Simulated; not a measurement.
Relaxation of MgCdTe2

The calculation used DFT PBE, scalar-relativistic, plane waves, PAW. (420 eV cutoff, 6×6×4 k-mesh, Gaussian smearing of 0.02 eV, no spin polarisation)

What was changed: biaxial strain in the a-b plane, c and atoms relaxed: -4.0 %.

Command:

```bash
dft run input.yaml --threads 1 --pin off --max-ram 2560MiB --backend cpu --events-out ev --progress --plain --runs-dir out
```

Input:

```yaml
crystal:
  lattice:
    - [4.4634724743, 0.0, 0.0]
    - [0.0, 4.4634724743, 0.0]
    - [0.0, 0.0, 6.6952147541]
  atoms:
    - { symbol: Mg, position: [0.5, 0.5, 0.5] }
    - { symbol: Cd, position: [0.0, 0.0, 0.0] }
    - { symbol: Te, position: [0.0, 0.5, 0.255649017] }
    - { symbol: Te, position: [0.5, 0.0, 0.744350983] }
basis:
  ecutwfc: 420
kpoints:
  mp_grid: { grid: [6, 6, 4] }
hamiltonian:
  xc: pbe
scf:
  occupations: { method: gaussian, width: 0.02 }
output:
  forces: true
  stress: true
  eigenvalues: true
relax:
  adjacent_minimum: "off"
  f_tol: 0.008
  max_steps: 40
  cell: { stress_tol: 0.015, fix: [a, b, gamma] }
```

F is the free energy. Steps run on the plane waves of an earlier cell, but the last one, and at times one on the way, on a freshly chosen basis, so a repeated geometry can differ a little in energy. The held parts of the cell keep their stress, so P needn't end at zero.

Steps:

```csv
step,F − F(1) (eV),largest force component (eV/Å),V (Å³/atom),P (GPa)
1,0.0000,0.017,33.346,2.23
2,-0.0150,0.056,34.293,1.00
3,-0.0153,0.048,34.241,1.08
4,-0.0156,0.000,34.214,1.11
5,-0.0161,0.000,34.214,1.10
```

Relaxed structure:

```xyz
4
Lattice="4.4635 0.0000 0.0000 0.0000 4.4635 0.0000 0.0000 0.0000 6.8695" Properties=species:S:1:pos:R:3 pbc="T T T"
Mg    2.2317    2.2317    3.4347
Cd    0.0000    0.0000    0.0000
Te    0.0000    2.2317    1.7542
Te    2.2317    0.0000    5.1153
```

Symmetry: P-4m2, No. 115, tetragonal system. The conventional cell has a = 4.463 Å, b = 4.463 Å, c = 6.869 Å, α = 90.00°, β = 90.00°, γ = 90.00°. Mg (site symmetry -4m2) is surrounded by 4 Te at 2.79 Å. Cd (site symmetry -4m2) is surrounded by 4 Te at 2.84 Å. Te (site symmetry 2mm) has 2 Mg at 2.79 Å and 2 Cd at 2.84 Å as nearest neighbours.

The run converged. Time: 69 s on 1 thread of Arm Neoverse V2, on a shared host, peak memory 0.49 GiB.